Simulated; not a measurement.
## AgI (Iodargyrite) under changes of volume

One of the cells (34.302 Å³/atom); the others are scaled copies at fixed shape and fractional positions:

```xyz
4
Lattice="4.5900 0.0000 0.0000 -2.2950 3.9751 0.0000 0.0000 0.0000 7.5200" Properties=species:S:1:pos:R:3 pbc="T T T"
I     0.0000    2.6500    3.7600
I     2.2950    1.3250    0.0000
Ag    0.0000    2.6500    0.9776
Ag    2.2950    1.3250    4.7376
```

```yaml
Program: an electronic-structure code
Functional: PBE
Potentials_or_basis: all-electron LAPW, scalar-relativistic
Cutoff: 255 eV (chosen from the basis error)
Basis_error_allowed: 0.001 eV/atom
k_mesh: 7 × 7 × 4
Occupations: fermi-dirac, width 0.05 eV
Spin: no spin polarisation
```

| volume (Å³/atom) | energy over the lowest point (meV/atom) | pressure (GPa) | largest force (eV/Å) |
| --- | --- | --- | --- |
| 32.243 | 50.39 | 4.4 | 0.105 |
| 32.929 | 33.71 | 3.4 | 0.097 |
| 33.616 | 20.88 | 2.6 | 0.089 |
| 34.302 | ? | ? | ? |
| 34.988 | 5.03 | 1.2 | 0.076 |
| 35.674 | 1.33 | 0.6 | 0.070 |
| 36.360 | 0.00 | 0.1 | 0.064 |

Problem. What does the run at 34.302 Å³/atom give?

Solution. Energy over the lowest point 11.44 meV/atom; pressure 1.8 GPa; largest force 0.082 eV/Å.

Worked out: A Birch-Murnaghan fit of order 3 (a polynomial in V^(-2/3)) to the other rows has its minimum at 36.43 Å³/atom, just outside them, with B0 = V·E''(V) = 26 GPa and B' = 5.2 at fixed shape and positions, which overstates the stiffness. It gives 11.44 meV/atom at 34.302 Å³/atom, against the run's 11.44, and -dE/dV = 1.8 GPa, against 1.8.

Energies are extrapolated to zero smearing.

The runs don't all hold the same shells in valence.

Timing: 7 timed runs behind this (PBE single point; inputs of 4 atoms) needed 46 to 60 s of wall time each (median 48 s), on 2 threads of Arm Neoverse V1. Launch command: `dft run input.yaml --threads 2 --pin off --max-ram 6144MiB --backend cpu --events-out ev --progress --plain --runs-dir out`. The hosts were shared, so the times are rough. The program was a development build.
